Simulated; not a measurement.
## DFT+U series on MnSe (F-43m)

```
CELL_PARAMETERS angstrom
0.00000 2.91000 2.91000
2.91000 0.00000 2.91000
2.91000 2.91000 0.00000
ATOMIC_POSITIONS crystal
Mn 0.00000 0.00000 0.00000
Se 0.25000 0.25000 0.25000
```

Geometry: a structure as deposited in COD; nothing is relaxed.

The runs share PBE, 11×11×11 k mesh, Fermi–Dirac smearing of 0.03 eV. PAW means the program on its default frozen-core files; LAPW is all-electron LAPW. Site moments are integrated in spheres about the atoms, whose radii differ between the methods. Start moments of the first PAW run (μB): Mn1 4.

U is Dudarev's effective value on Löwdin-orthogonalised free-atom orbitals with fully localised double counting, unless a row says otherwise (a row with U and J takes Liechtenstein's form); the search for lower states is left at its default. Gaps are Kohn–Sham gaps on the k mesh over both spins.

Without U, PAW counts the shell on its file's own orbitals, so that entry can be offset from the others.

```csv
run,largest site moment PAW (μB),largest site moment LAPW (μB),gap PAW (eV),gap LAPW (eV),Mn d electrons PAW,electrons LAPW,P PAW (GPa),P LAPW (GPa)
no U,4.22,4.38,metal,metal,5.41,5.39,2.9,2.9
U = 1 eV on Mn d,4.30,4.47,0.15,0.15,5.33,5.33,4.3,4.3
U = 3 eV on Mn d,4.38,4.55,0.76,0.76,5.27,5.27,5.8,5.8
U = 5 eV on Mn d,4.45,4.61,0.92,0.92,5.21,5.21,7.1,7.1
"U = 3 eV on Mn d, around-mean-field double counting",4.18,4.35,metal,metal,5.40,5.40,2.4,2.4
```

Problem. How does the PAW gap respond to U?

Solution. It is closed up to U = 0 eV and open from 1 eV. From U = 1 to 5 eV it goes from 0.15 to 0.92 eV, a mean slope of 0.19, by way of 0.15, 0.76, 0.92 eV. A slope near one would mean that both band edges belong to the corrected shell, and a slope near zero that neither does.

Problem. Give the eigenvalues of the occupation matrix of Mn1 d for «U = 3 eV on Mn d» by PAW.

Solution. Majority spin: 0.99, 0.99, 0.99, 1.00, 1.00. Minority spin: 0.03, 0.03, 0.08, 0.08, 0.08.

In at least one run the program's final test of stability wasn't made or came to no verdict. These are results for the start and cell typed. The real compound can order otherwise, in a larger cell, or not at all, since semilocal functionals at zero temperature often overstate magnetism.

Time and hardware: 10 timed runs behind this (inputs of 2 atoms) took 14 to 79 s of wall time each (median 40 s), on one thread of Intel Xeon Platinum 8175M (Skylake/Cascade Lake). Launch command: `dft run input.yaml --threads 1 --pin off --max-ram 3072MiB --backend cpu --events-out ev --progress --plain --runs-dir out`. The hosts were shared with other jobs. The program was a development build.
